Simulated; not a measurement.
Runs of the program on Ta2O5. The structure is orthorhombic, space group Pmmm (No. 47). The conventional cell has a = 3.677 Å, b = 3.897 Å, c = 6.217 Å, α = 90.00°, β = 90.00°, γ = 90.00°. Around Ta (site symmetry mmm) lie 6 O at 1.84 to 1.98 Å. Ta (site symmetry mmm) has 6 O at 1.95 to 2.16 Å as nearest neighbours. Around O (site symmetry mmm) lie 2 Ta at 1.95 Å. O (site symmetry mmm) is surrounded by 2 Ta at 1.84 Å. O (site symmetry mmm) has 2 Ta at 1.95 Å as nearest neighbours. O (site symmetry mm2) is surrounded by 3 Ta at 1.98 to 2.16 Å and 1 O at 2.25 Å.

```csv
task,level,U,cell,cutoff (eV),hubbard projectors,double counting,gap on the mesh (eV),pressure (GPa),relaxed volume (Å³/atom)
relaxation of cell and atoms,PBE+D3(BJ),-,relaxed,420,-,-,0.49,0.0,13.21
relaxation of cell and atoms,r2SCAN+D3(BJ),-,relaxed,500,-,-,(b),0.0,12.98
single point,PBE,-,as given,300,-,-,(a),8.3,-
relaxation of cell and atoms,PBEsol+U,Ta d U = 8 eV,relaxed,420,ortho-atomic (the default),fll (the default),1.33,0.0,(c)
```

Alike in all rows: potentials or basis built-in PAW; no spin polarisation; k mesh 7 × 7 × 5; smearing fermi-dirac 0.05 eV.

**Question.** Fill in the values left out.

**Answer.** (a) 0.36; (b) 0.79; (c) 13.29.

Caveats: odd divisions of the mesh miss points on the zone boundary, where band edges often lie, so the gap on the mesh can be too wide; spin-orbit coupling is left out, which moves the levels of the heavy elements; the plane-wave basis is chosen anew once the cell has moved, so the energies of steps on either side of that aren't comparable (some runs); the PAW data sets come from PBE, with cores solved anew for the run's functional, which leaves a small shift of forces and pressure (some runs); the dispersion damping was fitted for another functional or another form of the correction (some runs); the pressure holds a Pulay correction of +24.2 GPa for the finite cutoff (some runs); the cutoff lies under the one recommended for these potentials (some runs).

A k mesh can miss the band edges, and the runs leave out spin-orbit coupling on Ta.

Wall times with 7 atoms in the input: PBE single point, 2.4 s; PBEsol+U cell relaxation, 33 s; PBE+D3(BJ) cell relaxation, 35 s; r2SCAN+D3(BJ) cell relaxation, 43 s. They ran on 4 threads of Intel Xeon Platinum 8259CL (Skylake/Cascade Lake). Launch command: `dft run input.yaml --threads 4 --pin off --max-ram 11264MiB --backend cpu --events-out ev --progress --plain --runs-dir out`. This isn't a like-for-like benchmark. The hosts were shared, and the program was a development build.
